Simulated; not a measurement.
NaCl under changes of volume

One of the cells (21.478 Å³/atom); the others are scaled copies at fixed shape and fractional positions:

```
Cl Na
1.0
     3.50219    0.00000    0.00000
     0.00000    3.50219    0.00000
     0.00000    0.00000    3.50219
Cl Na
1 1
Direct
  0.50000 0.50000 0.50000
  0.00000 0.00000 0.00000
```

Measurements of this composition are mostly on another form, of space group No. 225.

* Program: an electronic-structure code
* Functional: r2SCAN
* Potentials or basis: all-electron LAPW, scalar-relativistic
* Cutoff: 141 eV (chosen from the basis error)
* Basis error allowed: 0.001 eV/atom
* k mesh: 8 × 8 × 8
* Occupations: fermi-dirac, width 0.05 eV
* Spin: no spin polarisation

| volume (Å³/atom) | energy over the lowest point (meV/atom) | pressure (GPa) | gap on the mesh (eV) |
| --- | --- | --- | --- |
| 20.189 | 1.24 | 0.8 | 5.01 |
| 20.619 | 0.00 | 0.1 | 4.93 |
| 21.048 | 0.45 | -0.5 | 4.85 |
| 21.478 | 2.38 | -1.0 | 4.78 |
| 21.907 | ? | ? | ? |
| 22.337 | 10.08 | -1.9 | 4.64 |
| 22.766 | 15.58 | -2.2 | 4.58 |

Problem. What does the run at 21.907 Å³/atom give?

Solution. Energy over the lowest point 5.65 meV/atom; pressure -1.4 GPa; gap on the mesh 4.71 eV.

Worked out: A Birch-Murnaghan fit of order 3 (a polynomial in V^(-2/3)) to the other rows has its minimum at 20.71 Å³/atom with B0 = V·E''(V) = 29 GPa and B' = 4.5. It gives 5.63 meV/atom at 21.907 Å³/atom, against the run's 5.65, and -dE/dV = -1.4 GPa, against -1.4. A straight line through the other rows of the gap, of slope -3.58 eV per unit of ln V, gives 4.71 eV, against the run's 4.71.

Energies are extrapolated to zero smearing.

A mesh can miss the band edges.

The runs don't all hold the same shells in valence.

Timing: 7 timed runs behind this (r2SCAN single point; inputs of 2 atoms) took 4.5 to 5.9 s of wall time each (median 4.8 s), on one thread of Intel Xeon at 2.7 GHz. Launch command: `dft run input.yaml --threads 1 --pin off --max-ram 3072MiB --backend cpu --events-out ev --progress --plain --runs-dir out`. The hosts were shared, and the program was a development build.
